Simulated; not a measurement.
Runs of the program on NbW. It takes space group Cmmm (No. 65, orthorhombic). Conventional cell: a = 3.235 Å, b = 4.547 Å, c = 4.598 Å, α = 90.00°, β = 90.00°, γ = 90.00°. Around W (site symmetry mmm) lie 4 W at 2.79 Å and 4 Nb at 2.81 Å. Around Nb (site symmetry mmm) lie 4 Nb at 2.79 Å and 4 W at 2.81 Å. The cell comes from a database or a generator and needn't be the stable form of this composition.

```csv
task,level,spin,cell,k mesh,cutoff (eV),points for each segment of the path,gap on the mesh (eV),pressure (GPa),relaxed volume (Å³/atom)
single point,B3LYP,off,as given,5 × 5 × 3,420,-,none,2.5,-
band structure,HSE06,off,as given,5 × 5 × 3,420,4,none,-4.6,-
relaxation of cell and atoms,HSE06,off,relaxed,5 × 5 × 3,420,-,none,0.0,16.57
single point,HF,off,as given,5 × 5 × 3,420,-,none,4.6,-
relaxation of cell and atoms,HF,off,relaxed,5 × 5 × 3,420,-,none,0.0,17.53
single point,PBE0,off,as given,5 × 5 × 3,420,-,none,(b),-
relaxation of cell and atoms,PBEsol0,off,relaxed,5 × 5 × 3,420,-,none,0.0,16.20
single point,HSE06,"SOC, no magnetisation",as given,4 × 4 × 3,420,-,none,-4.2,-
single point,r2SCAN0,off,as given,5 × 5 × 3,500,-,none,-6.4,-
relaxation of cell and atoms,HSE03,off,relaxed,5 × 5 × 3,420,-,none,0.0,(c)
single point,r2SCANh,off,as given,5 × 5 × 3,500,-,none,(a),-
relaxation of cell and atoms,B3LYP,off,relaxed,5 × 5 × 3,420,-,none,0.0,17.09
```

Alike in all rows: potentials or basis built-in PAW; smearing fermi-dirac 0.05 eV; the mesh is coarse, so values aren't converged.

Task: Fill in the values left out.

Result: (a) -4.1; (b) -5.4; (c) 16.60.

Caveats: all runs use coarse meshes; the PAW data sets come from PBE, with cores solved anew for the run's functional, which leaves a small shift of forces and pressure; the thresholds are loose for stress (some runs); the plane-wave basis is chosen anew once the cell has moved, so the energies of steps on either side of that aren't comparable (some runs); spin-orbit coupling is left out, which moves the levels of the heavy elements (some runs).

A k mesh can miss the band edges, and rows without SOC leave out spin-orbit coupling on Nb, W.

A gap of «none» marks a metal or a gap under the smearing width.

Time and hardware: 12 timed runs behind this (inputs of 2 atoms) took 22 s to 3.9 min of wall time each (median 78 s), on one NVIDIA H100 GPU, with 2 threads of AMD EPYC 7R13 (Zen 3). Among them: HF single point, 22 s; HSE06 single point with spin-orbit coupling, 45 s; PBE0 single point, 61 s; HSE03 cell relaxation, 97 s; HF cell relaxation, 2.7 min; B3LYP cell relaxation, 3.9 min. The times give a sense of scale, and aren't a controlled comparison. The hosts were shared, so the times are rough. The program was a development build.
